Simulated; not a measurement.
Crystal: CsBr.

```
CELL_PARAMETERS angstrom
4.32562 0.00000 0.00000
0.00000 4.32562 0.00000
0.00000 0.00000 4.32562
ATOMIC_POSITIONS crystal
Cs 0.00000 0.00000 0.00000
Br 0.50000 0.50000 0.50000
```

The cell comes from a database or a generator and needn't be the stable form of this composition.

```yaml
Program: an electronic-structure code
Task: single point
Functional: PBEsol
Potentials_or_basis: all-electron LAPW, scalar-relativistic
Cutoff: 100 eV (chosen from the basis error)
Basis_error_allowed: 0.001 eV/atom
k_mesh: 6 × 6 × 6
Occupations: fermi-dirac, width 0.05 eV
Spin: no spin polarisation
```

On this cell: pressure -0.8 GPa; largest force zero by symmetry; band gap on the k mesh 4.23 eV, indirect (least direct gap 4.24 eV).

The same run follows on a disturbed copy (atoms moved at random, drawn with an rms of 0.05 Å):

```
CELL_PARAMETERS angstrom
4.32562 0.00000 0.00000
0.00000 4.32562 0.00000
0.00000 0.00000 4.32562
ATOMIC_POSITIONS crystal
Cs 0.01354 0.99725 0.00118
Br 0.50733 0.49979 0.49719
```

Task: What changes?

Result: The energy moves by +0.2 meV/atom; pressure -0.8 GPa; largest force 0.020 eV/Å; band gap on the k mesh 4.24 eV, indirect (least direct gap 4.24 eV).

Forces on the atoms (eV/Å):
```
Cs  -0.016  0.006 -0.010
Br   0.016 -0.006  0.010
```

Caveats: spin-orbit coupling is left out, which moves the levels of the heavy elements.

Timing: of two timed runs behind this (PBEsol single point; inputs of 2 atoms), the shorter needed 7.9 s of wall time and the longer 58 s, on one thread of Arm Neoverse N1. Launch command: `dft run input.yaml --threads 1 --pin off --max-ram 3072MiB --backend cpu --events-out ev --progress --plain --runs-dir out`. The hosts were shared, and the program was a development build.
